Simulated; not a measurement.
Theory: DFT PBE, scalar-relativistic, plane waves, PAW. All cells share a 420 eV cutoff and Γ-centred k meshes spaced about 0.3 Å⁻¹ or finer (0.25 for metals, 2π included). No spin polarisation.

Temperature and zero-point effects are left out.

Two relaxed structures of BeSe:

A.

Space group Pnma (No. 62). a = 6.479 Å, b = 3.711 Å, c = 6.357 Å, α = 90.00°, β = 90.00°, γ = 90.00°
```tsv
atom	site	symmetry	x	y	z
Be	4c	.m.	0.8566	0.7500	0.0925
Se	4c	.m.	0.2086	0.7500	0.0917
```

B.

Space group F-43m (No. 216). a = 5.179 Å, b = 5.179 Å, c = 5.179 Å, α = 90.00°, β = 90.00°, γ = 90.00°
```tsv
atom	site	symmetry	x	y	z
Be	4b	-43m	0.5000	0.0000	0.0000
Se	4d	-43m	0.2500	0.2500	0.7500
```

Problem. Which would you expect to be lower, and how large is the difference?

Solution. B is lower, by 104 meV/atom. A has space group Pnma (No. 62), 19.1 Å³/atom and a gap of 3.42 eV on its mesh; B has the zinc blende type, space group F-43m (No. 216), 17.4 Å³/atom and a gap of 2.68 eV. The denser one is the lower, and pressure would at first widen the difference. In A, Be is surrounded by 4 Se at 2.22–2.28 Å and 2 Be at 2.88 Å; around Se lie 4 Be at 2.22–2.28 Å. In B, Be is surrounded by 4 Se at 2.24 Å; Se has 4 Be at 2.24 Å. Both come from trial cells of a structure search. B has the structure into which a cell as deposited in COD relaxes.

Kohn–Sham gaps at this level usually fall short of measured ones. With atoms moved at random, B came back. A had no clear such test and can be a saddle point.

Wall times, where recorded: PBE cell relaxation (4 runs, 2 to 8 atoms), 3.1 s to 2 min each on one thread; PBE phonon run, 85 s on 3 threads. They ran on Intel Xeon Platinum 8259CL (Skylake/Cascade Lake). Launch command of the longest: `dft run input.yaml --threads 1 --pin off --max-ram 2560MiB --backend cpu --events-out ev --progress --plain --runs-dir out`. This isn't a like-for-like benchmark. The hosts were shared with other jobs. The program was a development build.
